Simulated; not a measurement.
# Ge (Imma): a series of runs

Runs on Ge. Level: LDA. Tasks: band structure, single point, equation of state.

Everything below comes from runs of the program. Logs are shortened: lines on timing, memory, paths and dates and some standing lists are left out, and cuts for length are marked.

### Step 1. The crystal as given

The structure is orthorhombic, space group Imma (No. 74). The conventional cell has a = 4.992 Å, b = 5.302 Å, c = 2.874 Å, α = 90.00°, β = 90.00°, γ = 90.00°. Ge (site symmetry mm2) is surrounded by 6 Ge at 2.68 to 2.87 Å.

This isn't the form of Ge at room conditions, which is diamond.

### Step 2. Band structure, LDA

input.yaml reads:

```yaml
crystal:
  lattice:
    - [-2.495898, 2.650863, 1.436947]
    - [2.495898, -2.650863, 1.436947]
    - [2.495898, 2.650863, -1.436947]
  atoms:
    - { symbol: Ge, position: [0.314057, 0.064057, 0.25] }
    - { symbol: Ge, position: [0.685943, 0.935943, 0.75] }
hamiltonian:
  xc: lda
  pseudopotentials: { kind: paw }
kpoints:
  mp_grid: { grid: [11, 11, 11] }
  band_path:
    path:
      - [[0.0, 0.0, 0.0], [0.3234593264, 0.3234593264, -0.3234593264], [0.2950845098, 0.3518341431, -0.2950845098], [0.0, 0.5, 0.0], [0.25, 0.25, 0.25], [0.5, 0.0, 0.0], [0.6765406736, -0.3234593264, 0.3234593264], [0.5, -0.5, 0.5], [0.0, 0.0, 0.0], [-0.4716251834, 0.4716251834, 0.4716251834], [0.0, 0.0, 0.5], [0.25, 0.25, 0.25]]
      - [[-0.2950845098, 0.6481658569, 0.2950845098], [-0.4716251834, 0.4716251834, 0.4716251834]]
      - [[0.4716251834, -0.4716251834, 0.5283748166], [0.5, -0.5, 0.5]]
    npoints: 14
scf:
  occupations: { method: fermi_dirac, width: 0.05 }
  n_extra_bands: 6
output:
  forces: true
  stress: true
  eigenvalues: true
  fatbands: true
  write_density: true
  write_potential: true
  elf: true
  volumetric_format: npy
```

Potentials or basis: built-in PAW.

Command:

```
> dft run input.yaml --threads 2 --pin off --max-ram 5632MiB --backend cpu --events-out ev --progress --plain --runs-dir out
```

The log of the run:

```text
Warning: RAYON_NUM_THREADS=2 ignored (pool sized by the plan → 2); use --threads N
scf.n_extra_bands = 6 over 14 filled bands (N_el = 28.0): the run solves 20 bands
Engine: dft, aarch64-unknown-linux-gnu
Pseudopotentials: kind: paw
Pseudopotential: Ge, paw, valence charge 14, recommended cutoff 420 eV (normal), Ge.paw
Functional definition: SPW92
  exchange = slater_x
  correlation = pw_c
Crystal: 2 atoms, lattice volume = 38.029 Å³
Basis set: ecut = 420 eV, 765 PW (Γ)
Bands: 20, of which v1, the nominal top of the filled ones, is band 14 counted from 1 (13 counted from 0)
Symmetry: 8 space group operations
Space group: Imma (ITA 74), of the structure as read, at distance tolerance 3.4e-5 Å
k-points: 216 of 1331
Non-local potential: Ge, projectors of the file, l = 0: 2, l = 1: 2, l = 2: 3, l = 3: 1
PAW form: soft (Blöchl's): semilocal exchange-correlation on the pseudo side does not see the compensation charge
PAW frozen core: Ge, regenerated for the run's functional, and the local potential with it (the file was generated under x = pbe(κ = 0.804, μ = 0.2195149727645171), c = pbe(β = 0.06672455060314922))
PAW one-centre angular grid: Ge, 590 points (default); XC on 64 Gauss nodes
Initial density: superposition of atomic densities (neutral atoms: chi_scale 0, normalization atom), corrected by the library's trained network
Initial wavefunctions: pseudopotential atomic-orbital guess
Functional: x = slater, c = lda
SCF iter   1: F=—  HF=-8431.035788 eV  |F-HF|=—  |Δ(HF+E_count)|=         —  Δρ=5.42e-3  dr2=5.03e-3  ethr=1.77e-3  ⟨swp⟩=5.8  Hψ=19903  notcnv=0  defer=68
preconditioner: auto → Kerker (q_TF=auto, 2.593 Å⁻¹)  [metal: Δε(μ)=0.014 eV  Ē_g=25.388 eV  σ=0.050 eV  W_gap=0.07  n_scr=16 (ndim 8)  ℏωp=31.9 eV  f_vac=0.000  D(μ)=0.81/eV (n_scr^D=4)]
SCF iter   2: F=—  HF=-8431.033452 eV  |F-HF|=—  |Δ(HF+E_count)|=   2.34e-3  Δρ=3.04e-3  dr2=2.12e-3  ethr=1.80e-5  ⟨swp⟩=2.3  Hψ=8596  notcnv=0  defer=100
SCF iter   3: F=—  HF=-8431.032793 eV  |F-HF|=—  |Δ(HF+E_count)|=   6.59e-4  Δρ=7.71e-4  dr2=1.89e-4  ethr=7.57e-6  ⟨swp⟩=1.1  Hψ=4113  notcnv=0  defer=100
SCF iter   4: F=—  HF=-8431.032697 eV  |F-HF|=—  |Δ(HF+E_count)|=   9.56e-5  Δρ=2.44e-4  dr2=1.45e-5  ethr=6.74e-7  ⟨swp⟩=2.0  Hψ=6838  notcnv=0  defer=100
SCF iter   5: F=—  HF=-8431.032691 eV  |F-HF|=—  |Δ(HF+E_count)|=   6.15e-6  Δρ=7.72e-5  dr2=9.35e-7  ethr=5.19e-8  ⟨swp⟩=2.0  Hψ=7114  notcnv=0  defer=100
SCF iter   6: F=-8431.032690 eV  HF=-8431.032690 eV  |F-HF|=2.98e-8  |Δ(HF+E_count)|=   8.29e-7  Δρ=1.15e-5  dr2=5.17e-8  ethr=3.57e-10  ⟨swp⟩=8.1  Hψ=26754  notcnv=0
SCF 1 converged in 6 iterations: F = -8431.032690 eV  dr2 = 5.17e-8
NSCF: frozen V_eff on 185 k-points
SCF converged after 6 iterations
Free energy (F): -8431.032690 eV
Harris-Foulkes:  -8431.032690 eV  (|F-HF|=2.98e-8)
Internal energy: -8431.026075 eV  (E = F + TS)
E sigma→0 (E₀):  -8431.029383 eV
Entropy (-TS):   -0.006616 eV (-3.308 meV/atom)
Fermi energy:    10.481930 eV
--- Per-component energies (eV) ---
  E_band       = -242.814835
  E_kinetic    = 222.387703
  E_local      = -4339.450333  (includes V_loc(G=0)·N_el)
  E_nonlocal   = 838.207555
  E_hartree    = 1895.620571
  E_xc         = -150.728069
  E_vxc        = -130.525868  (∫ρ·V_xc dr)
  E_paw        = -3877.559080  (= ΣΔE_a)
  E_vpaw       = -624.670323  (= ΣTr[D̂ρ^β])
  E_aug_tail   = 0.000677  (compensation charges beyond the density's cutoff)
  E_ewald      = -3023.321753
  E_core_change = 3.816652  (= ΣΔE_core)
  E_smearing   = -0.006616  (= −TS)
  E_closure    = 0.000000  (closes the sum)
  Σ components = -8431.032690   (vs F -8431.032690, Δ=0.00e0)
--- Forces (eV/Å), atoms counted from 1 ---
  atom   1  Ge     0.00000000     0.00000000     0.06856454
  atom   2  Ge     0.00000000     0.00000000    -0.06856454
  max |Σ_I F_I| component: 0.00e0 eV/Å
--- Stress (GPa, compression-positive) ---
       -3.071025       0.000000       0.000000
        0.000000      -5.099701       0.000000
        0.000000       0.000000      -4.459423
  P = ⅓ Tr σ = -4.2100 GPa (-42.100 kbar)
--- Band table (eV; the first three rows and the last of 216) ---
  k-point 0: bands = ["-14.3396", "-14.2617", "-14.2597", "-14.2572", "-14.2233", "-14.1875", "-14.1270", "-14.1246", "-14.0959", "-14.0278", "-2.6326", "6.5320", "8.1471", "8.5880", "14.0277", "17.3584", "17.5556", "18.2595", "18.5972", "21.2311"]
  k-point 1: bands = ["-14.3347", "-14.2644", "-14.2607", "-14.2535", "-14.2191", "-14.1855", "-14.1276", "-14.1263", "-14.0985", "-14.0333", "-2.5414", "5.7390", "8.4463", "8.9696", "14.4980", "16.5988", "17.5228", "18.1534", "18.2241", "21.9407"]
  k-point 2: bands = ["-14.3206", "-14.2699", "-14.2634", "-14.2429", "-14.2097", "-14.1798", "-14.1314", "-14.1295", "-14.1059", "-14.0488", "-2.2681", "4.3968", "8.7708", "9.7474", "15.3179", "15.8080", "16.8104", "17.7228", "17.8947", "22.1705"]
  k-point 215: bands = ["-14.3141", "-14.2526", "-14.2231", "-14.1968", "-14.1745", "-14.1681", "-14.1557", "-14.1459", "-14.1319", "-14.1290", "1.3814", "1.8571", "4.7339", "5.3738", "14.8768", "17.3668", "20.9067", "21.1589", "22.8280", "26.2097"]
```

Run time: 6.7 s. Hardware: 2 threads of Arm Neoverse V2, shared host; peak memory 0.4 GiB.

Results:

- Free energy: -8431.0327 eV
- Pressure: -4.2 GPa
- Largest force: 0.069 eV/Å
- Band gap on the k mesh: none (metal or under the smearing width)

Forces in eV/Å, atoms in the order of the input:
```
Ge   0.000  0.000  0.069
Ge   0.000  0.000 -0.069
```

Levels at the corners of the path, in eV from the Fermi level:
```csv
point,band 12,band 13,band 14,band 15,band 16,band 17
Γ,-3.95,-2.33,-1.89,3.55,6.88,7.07
X,-6.65,-3.72,-3.63,-3.27,3.61,5.58
L,-6.68,-3.86,-3.70,-2.92,3.44,5.76
T,-5.89,-3.54,-2.24,-1.77,3.21,3.96
W,-7.05,-4.27,-4.27,3.82,3.82,5.09
R,-7.00,-1.98,-1.55,-0.76,1.53,3.14
X1,-6.65,-3.72,-3.63,-3.27,3.61,5.58
Z,-8.28,-5.80,-5.55,4.35,6.85,10.57
Γ,-3.95,-2.33,-1.89,3.55,6.88,7.07
Y,-8.43,-5.78,-5.36,4.37,6.87,10.51
S,-10.38,0.66,0.66,2.24,2.24,6.68
W,-7.05,-4.27,-4.27,3.82,3.82,5.09
L1,-6.68,-3.86,-3.70,-2.92,3.44,5.76
Y,-8.43,-5.78,-5.36,4.37,6.87,10.51
Y1,-8.43,-5.78,-5.36,4.37,6.87,10.51
Z,-8.28,-5.80,-5.55,4.35,6.85,10.57
```

Caveat: the PAW data sets come from PBE, with cores solved anew for the run's functional, which leaves a small shift of forces and pressure.

### Step 3. Single point, LDA, 17.87 Å³/atom (volume scaled by 0.94)

input.yaml reads:

```yaml
crystal:
  lattice:
    - [-2.4449470096, 2.5967485709, 1.4076133202]
    - [2.4449470096, -2.5967485709, 1.4076133202]
    - [2.4449470096, 2.5967485709, -1.4076133202]
  atoms:
    - { symbol: Ge, position: [0.314057, 0.064057, 0.25] }
    - { symbol: Ge, position: [0.685943, 0.935943, 0.75] }
hamiltonian:
  xc: lda
  pseudopotentials: { kind: paw }
kpoints:
  mp_grid: { grid: [11, 11, 11] }
scf:
  occupations: { method: fermi_dirac, width: 0.05 }
output:
  forces: true
  stress: true
  eigenvalues: true
```

Potentials or basis: built-in PAW.

Command:

```
> dft run input.yaml --threads 2 --pin off --max-ram 5632MiB --backend cpu --events-out ev --progress --plain --runs-dir out
```

Run time: 2.9 s. Hardware: 2 threads of Arm Neoverse V2, shared host; peak memory 0.38 GiB.

It converged, with:

```
Free energy            : -8431.0623 eV
Pressure               : 0.3 GPa
Largest force          : 0.062 eV/Å
Band gap on the k mesh : none (metal or under the smearing width)
```

Caveat: the PAW data sets come from PBE, with cores solved anew for the run's functional, which leaves a small shift of forces and pressure.

### Step 4. Single point, LDA, 18.25 Å³/atom (volume scaled by 0.96)

input.yaml: that of step 3 with these lines changed.

```diff
@@ -2,5 +2,5 @@
   lattice:
-    - [-2.4449470096, 2.5967485709, 1.4076133202]
-    - [2.4449470096, -2.5967485709, 1.4076133202]
-    - [2.4449470096, 2.5967485709, -1.4076133202]
+    - [-2.4621655136, 2.6150361352, 1.4175264166]
+    - [2.4621655136, -2.6150361352, 1.4175264166]
+    - [2.4621655136, 2.6150361352, -1.4175264166]
   atoms:
```

Command:

```
> dft run input.yaml --threads 2 --pin off --max-ram 5632MiB --backend cpu --events-out ev --progress --plain --runs-dir out
```

It took 2.9 s on 2 threads of Arm Neoverse V2, shared host; peak memory 0.38 GiB.

The run converged. Its results:

| Property | Result |
| --- | --- |
| Free energy | -8431.0598 eV |
| Pressure | -1.4 GPa |
| Largest force | 0.065 eV/Å |
| Band gap on the k mesh | none (metal or under the smearing width) |

Caveat: the PAW data sets come from PBE, with cores solved anew for the run's functional, which leaves a small shift of forces and pressure.

### Step 5. Single point, LDA, 18.63 Å³/atom (volume scaled by 0.98)

input.yaml: that of step 4 with these lines changed.

```diff
@@ -2,5 +2,5 @@
   lattice:
-    - [-2.4621655136, 2.6150361352, 1.4175264166]
-    - [2.4621655136, -2.6150361352, 1.4175264166]
-    - [2.4621655136, 2.6150361352, -1.4175264166]
+    - [-2.479146502, 2.6330714371, 1.4273027698]
+    - [2.479146502, -2.6330714371, 1.4273027698]
+    - [2.479146502, 2.6330714371, -1.4273027698]
   atoms:
```

Command:

```
> dft run input.yaml --threads 2 --pin off --max-ram 5632MiB --backend cpu --events-out ev --progress --plain --runs-dir out
```

Wall time 3.2 s (2 threads of Arm Neoverse V2, shared host); peak memory 0.38 GiB.

The run converged. Its results:

```yaml
Free_energy: -8431.0496 eV
Pressure: -2.9 GPa
Largest_force: 0.067 eV/Å
Band_gap_on_the_k_mesh: none (metal or under the smearing width)
```

Caveat: the PAW data sets come from PBE, with cores solved anew for the run's functional, which leaves a small shift of forces and pressure.

### Step 6. Single point, LDA, 19.01 Å³/atom

input.yaml: that of step 5 with these lines changed.

```diff
@@ -2,5 +2,5 @@
   lattice:
-    - [-2.479146502, 2.6330714371, 1.4273027698]
-    - [2.479146502, -2.6330714371, 1.4273027698]
-    - [2.479146502, 2.6330714371, -1.4273027698]
+    - [-2.495898, 2.650863, 1.436947]
+    - [2.495898, -2.650863, 1.436947]
+    - [2.495898, 2.650863, -1.436947]
   atoms:
```

Potentials or basis: built-in PAW.

Command:

```
> dft run input.yaml --threads 2 --pin off --max-ram 5632MiB --backend cpu --events-out ev --progress --plain --runs-dir out
```

Run time: 3.3 s. Hardware: 2 threads of Arm Neoverse V2, shared host; peak memory 0.38 GiB.

Results (log left out):

```yaml
Free_energy: -8431.0327 eV
Pressure: -4.2 GPa
Largest_force: 0.069 eV/Å
Band_gap_on_the_k_mesh: none (metal or under the smearing width)
```

Caveat: the PAW data sets come from PBE, with cores solved anew for the run's functional, which leaves a small shift of forces and pressure.

### Step 7. Single point, LDA, 19.39 Å³/atom (volume scaled by 1.02)

input.yaml: that of step 6 with these lines changed.

```diff
@@ -2,5 +2,5 @@
   lattice:
-    - [-2.495898, 2.650863, 1.436947]
-    - [2.495898, -2.650863, 1.436947]
-    - [2.495898, 2.650863, -1.436947]
+    - [-2.5124276075, 2.6684188957, 1.4464634826]
+    - [2.5124276075, -2.6684188957, 1.4464634826]
+    - [2.5124276075, 2.6684188957, -1.4464634826]
   atoms:
```

Command:

```
> dft run input.yaml --threads 2 --pin off --max-ram 5632MiB --backend cpu --events-out ev --progress --plain --runs-dir out
```

It took 3.3 s on 2 threads of Arm Neoverse V2, shared host; peak memory 0.38 GiB.

It converged, with:

```yaml
Free_energy: -8431.0099 eV
Pressure: -5.4 GPa
Largest_force: 0.069 eV/Å
Band_gap_on_the_k_mesh: none (metal or under the smearing width)
```

Caveat: the PAW data sets come from PBE, with cores solved anew for the run's functional, which leaves a small shift of forces and pressure.

### Step 8. Single point, LDA, 19.78 Å³/atom (volume scaled by 1.04)

input.yaml: that of step 7 with these lines changed.

```diff
@@ -2,5 +2,5 @@
   lattice:
-    - [-2.5124276075, 2.6684188957, 1.4464634826]
-    - [2.5124276075, -2.6684188957, 1.4464634826]
-    - [2.5124276075, 2.6684188957, -1.4464634826]
+    - [-2.5287425297, 2.6857467767, 1.4558563658]
+    - [2.5287425297, -2.6857467767, 1.4558563658]
+    - [2.5287425297, 2.6857467767, -1.4558563658]
   atoms:
@@ -19 +19,5 @@
   eigenvalues: true
+  write_density: true
+  write_potential: true
+  elf: true
+  volumetric_format: npy
```

Command:

```
> dft run input.yaml --threads 2 --pin off --max-ram 5632MiB --backend cpu --events-out ev --progress --plain --runs-dir out
```

Wall time 4.8 s (2 threads of Arm Neoverse V2, shared host); peak memory 0.4 GiB.

Results (log left out):

```
Free energy            : -8430.9818 eV
Pressure               : -6.4 GPa
Largest force          : 0.068 eV/Å
Band gap on the k mesh : none (metal or under the smearing width)
```

Caveat: the PAW data sets come from PBE, with cores solved anew for the run's functional, which leaves a small shift of forces and pressure.

### Step 9. Single point, LDA, 20.16 Å³/atom (volume scaled by 1.06)

input.yaml: that of step 8 with these lines changed.

```diff
@@ -2,5 +2,5 @@
   lattice:
-    - [-2.5287425297, 2.6857467767, 1.4558563658]
-    - [2.5287425297, -2.6857467767, 1.4558563658]
-    - [2.5287425297, 2.6857467767, -1.4558563658]
+    - [-2.5448496043, 2.7028539053, 1.4651295863]
+    - [2.5448496043, -2.7028539053, 1.4651295863]
+    - [2.5448496043, 2.7028539053, -1.4651295863]
   atoms:
```

Potentials or basis: built-in PAW.

Command:

```
> dft run input.yaml --threads 2 --pin off --max-ram 5632MiB --backend cpu --events-out ev --progress --plain --runs-dir out
```

Wall time 4.5 s (2 threads of Arm Neoverse V2, shared host); peak memory 0.39 GiB.

It converged, with:

```
Free energy            : -8430.9490 eV
Pressure               : -7.4 GPa
Largest force          : 0.066 eV/Å
Band gap on the k mesh : none (metal or under the smearing width)
```

Caveat: the PAW data sets come from PBE, with cores solved anew for the run's functional, which leaves a small shift of forces and pressure.

### Step 10. Equation of state, LDA

Potentials or basis: built-in PAW.

This step only gathers the single runs of the series.

What came out:

* Equilibrium volume: 17.94 Å³/atom (rough: see the caveat)
* Bulk modulus at fixed shape and positions: 83 GPa (rough)

Energy against volume, from the lowest point:
| volume (Å³/atom) | energy (meV/atom) |
| --- | --- |
| 17.874 | 0.00 |
| 18.254 | 1.27 |
| 18.634 | 6.36 |
| 19.014 | 14.80 |
| 19.395 | 26.22 |
| 19.775 | 40.27 |
| 20.155 | 56.65 |

Caveat: the minimum lies near or beyond the end of the volumes run; the cell was scaled at fixed shape and fractional positions, which overstates the stiffness of a crystal with free parameters, most of all of layers and chains.
